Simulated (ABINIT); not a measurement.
The system is CeO2.

```
CELL_PARAMETERS angstrom
0.00000 2.70365 2.70365
2.70365 0.00000 2.70365
2.70365 2.70365 0.00000
ATOMIC_POSITIONS crystal
Ce 0.00000 0.00000 0.00000
O 0.75000 0.75000 0.75000
O 0.25000 0.25000 0.25000
```

Base run:

| Item | Value |
| --- | --- |
| Program | ABINIT 10.8.3 (patched build) |
| Functional | PBEsol |
| Potentials or basis | JTH PAW PBE v2.0 |
| Cutoff | 626 eV |
| k mesh | 9 × 9 × 9 |
| Occupations | fermi-dirac, width 0.05 eV |
| Spin | collinear spin, ferromagnetic start |
| Starting moments | [1.0, 0.0, 0.0] μB |

Its results: band gap on the k mesh 2.02 eV, indirect (least direct gap 2.08 eV); pressure 2.3 GPa; net moment 0.00 μB per cell.

Question: The run is repeated on the same cell with these changes: functional from PBEsol to PBE. What comes out?

Answer: Band gap on the k mesh 2.02 eV, indirect (least direct gap 2.08 eV); pressure 9.0 GPa; net moment 0.00 μB per cell.

PBE binds less tightly than PBEsol, so the same cell stands under more pressure.

Caveats: the magnetic or orbital state may not be the lowest; small starting moments can end in a higher magnetic state in this program; spin-orbit coupling is left out, which moves the levels of the heavy elements; without U or exact exchange the f levels are misplaced, which can shift volumes; the PAW data sets were made with another functional, which shifts forces and pressure a little (some runs); an odd mesh through Γ misses points on the zone boundary, where band edges often lie (some runs).

Not every run made on this cell is shown here.

Wall-clock times with 3 atoms in the input: PBEsol single point, 40 s on 4 MPI ranks of AMD EPYC 9R45 (Zen 5); PBE band structure, 96 s on 4 MPI ranks of Intel Xeon Platinum 8488C (Sapphire Rapids). Launch command: `mpirun --bind-to none -np 4 abinit run.abi > log 2>&1`. This isn't a like-for-like benchmark. The hosts were shared with other jobs.
